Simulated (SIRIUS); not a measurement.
# BaO in SIRIUS: convergence with wave cutoff

Input of the first run (wave cutoff 313.5 eV); the others differ in this setting and in those tied to it:

sirius.json

```json
{
  "control": {
    "processing_unit": "cpu",
    "verbosity": 2,
    "num_bands_to_print": 15,
    "print_forces": true,
    "print_stress": true
  },
  "parameters": {
    "electronic_structure_method": "pseudopotential",
    "xc_functionals": ["XC_GGA_X_PBE", "XC_GGA_C_PBE"],
    "gk_cutoff": 4.8,
    "pw_cutoff": 9.6,
    "ngridk": [8, 8, 8],
    "shiftk": [0, 0, 0],
    "smearing": "methfessel_paxton",
    "smearing_width": 0.0018374661,
    "num_bands": 15,
    "num_mag_dims": 0,
    "num_dft_iter": 100,
    "energy_tol": 1e-08,
    "density_tol": 1e-06
  },
  "iterative_solver": {
    "type": "davidson",
    "min_tolerance": 1e-10
  },
  "mixer": {
    "type": "anderson",
    "beta": 0.7,
    "max_history": 8
  },
  "settings": {
    "tol_ne": 1e-10
  },
  "unit_cell": {
    "lattice_vectors": [
      [0.0, 5.196746842721, 5.196746842721],
      [5.196746842721, 0.0, 5.196746842721],
      [5.196746842721, 5.196746842721, 0.0]
    ],
    "atom_coordinate_units": "lattice",
    "atom_types": ["Ba", "O"],
    "atom_files": {
      "O": "O.json",
      "Ba": "Ba.json"
    },
    "atoms": {
      "Ba": [
        [0.0, 0.0, 0.0]
      ],
      "O": [
        [0.5, 0.5, 0.5]
      ]
    }
  }
}
```

Potentials or basis: PseudoDojo 0.4 PBE stringent (scalar relativistic).

The run is started by

```console
$ upf_to_json O.upf
$ upf_to_json Ba.upf
$ OMP_NUM_THREADS=1 sirius.scf --input=sirius.json --output=out.json --task=0
```

Hardware: 1 thread of Arm Neoverse V2, on a shared host.

Problem. The values tried are 313.5 eV, 451.4 eV, 614.4 eV, 802.5 eV, 1015.7 eV, 1253.9 eV, 1658.3 eV, 2119.1 eV, loosest first. From which on does the gap on the mesh stay within 0.01 eV of the tightest run that finished?

Solution. From 1015.7 eV on.

```tsv
wave cutoff	pressure (GPa)	gap on the mesh (eV)	SCF cycles	CPU time (s)	peak memory (GiB)
313.5 eV	-70.79	1.501	22	10	0.15
451.4 eV	-43.17	1.995	21	18	0.16
614.4 eV	-20.16	2.017	23	30	0.21
802.5 eV	-3.74	1.994	25	47	0.27
1015.7 eV	2.17	1.980	24	68	0.33
1253.9 eV	2.84	1.979	24	74	0.41
1658.3 eV	2.84	1.979	24	130	0.57
2119.1 eV	2.84	1.979	25	170	0.83
```

Against the tightest run, the pressure stays within 0.1 GPa from 1253.9 eV on. The tightest run that finished is the yardstick and may itself not be fully converged.

Caveat, for the tightest run too: this version's Methfessel-Paxton entropy term is faulty, so the free energy in the log is wrong and no energy is listed; spin-orbit coupling is left out, which moves the levels of the heavy elements.
